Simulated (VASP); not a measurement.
Crystal: CuCl.

```
CELL_PARAMETERS angstrom
1.90530 1.10002 3.05433
-1.90530 1.10002 3.05433
0.00000 -2.20005 3.05433
ATOMIC_POSITIONS crystal
Cu 0.01131 0.01131 0.01131
Cl 0.75569 0.75569 0.75569
```

The cell is a database's computed one.

```yaml
Program: VASP 6.6.1
Task: relaxation of cell and atoms
Functional: PBE
Potentials_or_basis: VASP PAW PBE potentials, release 64 (Cu, Cl)
Cutoff: 600 eV
k_mesh: 12 × 12 × 12
Occupations: gaussian, width 0.02 eV
Spin: no spin polarisation
```

At the start: pressure 2.1 GPa; volume 19.20 Å³/atom.

**Question.** How do energy, volume and symmetry change on relaxing?

**Answer.** Over 56 steps the energy falls by 5.7 meV/atom and the volume is 20.03 Å³/atom (+4.3 %); space group F-43m (No. 216, to 0.05 Å).

Step by step:
```csv
step,energy change (eV),largest force (eV/Å),pressure (GPa),volume (Å³)
1,0.0000,0.0202,2.09,38.41
3,-0.0105,0.0174,0.15,39.88
5,-0.0105,0.0170,0.37,40.04
7,-0.0106,0.0185,0.01,40.11
9,-0.0106,0.0242,-0.24,40.18
11,-0.0108,0.0231,-0.33,40.11
13,-0.0109,0.0262,-0.08,40.00
15,-0.0109,0.0286,0.19,39.93
17,-0.0109,0.0292,0.37,39.98
19,-0.0109,0.0245,-0.03,39.99
21,-0.0110,0.0171,0.10,39.95
23,-0.0110,0.0113,0.07,39.93
25,-0.0111,0.0066,-0.02,40.01
27,-0.0112,0.0030,-0.07,40.08
29,-0.0112,0.0001,0.06,40.12
31,-0.0113,0.0049,0.02,39.99
33,-0.0113,0.0069,0.11,39.93
35,-0.0113,0.0065,0.14,39.94
37,-0.0113,0.0056,0.02,39.95
39,-0.0113,0.0053,0.18,39.96
41,-0.0113,0.0085,0.13,39.99
43,-0.0114,0.0035,0.11,40.03
45,-0.0113,0.0045,-0.12,40.10
47,-0.0114,0.0020,-0.22,40.07
49,-0.0114,0.0023,0.10,40.06
51,-0.0114,0.0013,-0.12,40.10
53,-0.0114,0.0019,-0.04,40.06
55,-0.0114,0.0010,-0.12,40.06
56,-0.0114,0.0013,-0.02,40.06
```

Final structure:
```
Cu Cl
1.0
     1.92106    1.10912    3.13386
    -1.92106    1.10912    3.13386
     0.00000   -2.21824    3.13386
Cu Cl
1 1
Direct
  0.00866 0.00866 0.00866
  0.75834 0.75834 0.75834
```

Timing: the PBE cell relaxation behind this (2 atoms in its input) needed 36 min of wall time on one MPI rank of Intel Xeon Platinum 8488C (Sapphire Rapids). Command: `mpirun -np 1 vasp_std > vasp.out`. The host was shared with other jobs, which can slow a run.
